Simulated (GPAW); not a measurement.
The system is BiTeBr.

```
Bi Te Br
1.0
     4.30963    0.00000    0.00000
    -2.15481    3.73224    0.00000
     0.00000    0.00000    6.80777
Bi Te Br
1 1 1
Direct
  0.00000 0.00000 0.00615
  0.33333 0.66667 0.26093
  0.66667 0.33333 0.73292
```

The cell is a database's computed one.

Base run:

| Property | Result |
| --- | --- |
| Program | GPAW 26.7.0 |
| Functional | PBEsol |
| Potentials or basis | PAW data sets generated in the run's folder for this functional |
| Cutoff | 600 eV |
| Basis | pw |
| k mesh | 7 × 7 × 4 |
| Occupations | fermi-dirac, width 0.05 eV |
| Spin | no spin polarisation |

Its results: band gap on the k mesh 1.19 eV, direct; pressure -1.2 GPa; largest force 0.113 eV/Å.

The run is repeated on the same cell with these changes: k mesh from 7 × 7 × 4 to 6 × 6 × 3. What comes out?

Band gap on the k mesh 1.39 eV, indirect (least direct gap 1.48 eV); pressure -1.2 GPa; largest force 0.106 eV/Å.

Caveats: spin-orbit coupling is left out, which as a rule narrows the gap of such compounds by several tenths of an eV; this functional lacks dispersion, which binds the layers, so the pressure and a relaxed spacing across them are unreliable; an odd mesh through Γ misses points on the zone boundary, where band edges often lie (some runs); the mesh misses the band edges, which the band path finds closer together (some runs).

Not every run made on this cell is shown here.

Wall time of the runs with 3 atoms in the input: PBEsol single point, 58 s on one thread of Arm Neoverse V1; PBEsol band structure, 97 s on one thread of Arm Neoverse V2. This isn't a like-for-like benchmark. The hosts were shared with other jobs.
